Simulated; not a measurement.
The calculation used DFT PBE, scalar-relativistic, plane waves, PAW. Settings: cutoff 420 eV, Γ-centred meshes spaced at most about 0.3 Å⁻¹, and about 0.25 Å⁻¹ or finer for metals (2π included), Gaussian smearing. No spin polarisation.

These are static total energies at zero pressure.

Question: Order these relaxed structures of Be2Ag by energy, lowest first, with the energy over the lowest of them.
A.

```cif
data_structure
_symmetry_space_group_name_H-M 'P6/mmm'
_symmetry_Int_Tables_number 191
_cell_length_a 4.1294
_cell_length_b 4.1294
_cell_length_c 2.7525
_cell_angle_alpha 90.000
_cell_angle_beta 90.000
_cell_angle_gamma 120.000
_cell_volume 40.65
loop_
_atom_site_label
_atom_site_type_symbol
_atom_site_symmetry_multiplicity
_atom_site_Wyckoff_symbol
_atom_site_fract_x
_atom_site_fract_y
_atom_site_fract_z
_atom_site_occupancy
Be1 Be 2 c 0.66667 0.33333 0.00000 1
Ag1 Ag 1 a 0.00000 0.00000 0.00000 1
```

B.

```cif
data_structure
_symmetry_space_group_name_H-M 'P6/mmm'
_symmetry_Int_Tables_number 191
_cell_length_a 3.8854
_cell_length_b 3.8854
_cell_length_c 2.6392
_cell_angle_alpha 90.000
_cell_angle_beta 90.000
_cell_angle_gamma 120.000
_cell_volume 34.50
loop_
_atom_site_label
_atom_site_type_symbol
_atom_site_symmetry_multiplicity
_atom_site_Wyckoff_symbol
_atom_site_fract_x
_atom_site_fract_y
_atom_site_fract_z
_atom_site_occupancy
Be1 Be 2 d 0.33333 0.66667 0.50000 1
Ag1 Ag 1 a 0.00000 0.00000 0.00000 1
```

C.

```cif
data_structure
_symmetry_space_group_name_H-M 'Fd-3m:1'
_symmetry_Int_Tables_number 227
_cell_length_a 6.4081
_cell_length_b 6.4081
_cell_length_c 6.4081
_cell_angle_alpha 90.000
_cell_angle_beta 90.000
_cell_angle_gamma 90.000
_cell_volume 263.14
loop_
_atom_site_label
_atom_site_type_symbol
_atom_site_symmetry_multiplicity
_atom_site_Wyckoff_symbol
_atom_site_fract_x
_atom_site_fract_y
_atom_site_fract_z
_atom_site_occupancy
Be1 Be 16 d 0.37500 0.87500 0.12500 1
Ag1 Ag 8 a 0.25000 0.25000 0.25000 1
```

Answer: C (0 meV/atom), B (229 meV/atom), A (539 meV/atom). Forms: C cubic Laves (C15) type, Fd-3m; B P6/mmm; A P6/mmm. Counting all near atoms (those within 1.25 times the shortest distance at each site; a plus sign parts nearer from farther groups): C has Be 6+6, Ag 16; B has Be 3+8, Ag 14; A has Be 6+2, Ag 6+2. Origin: A and B, invented; C, reached from a cell as deposited in COD, among other starts.

Cells relaxed within their symmetry can be saddle points. Some candidate types were left out of the draw beforehand, so a known form may be missing.
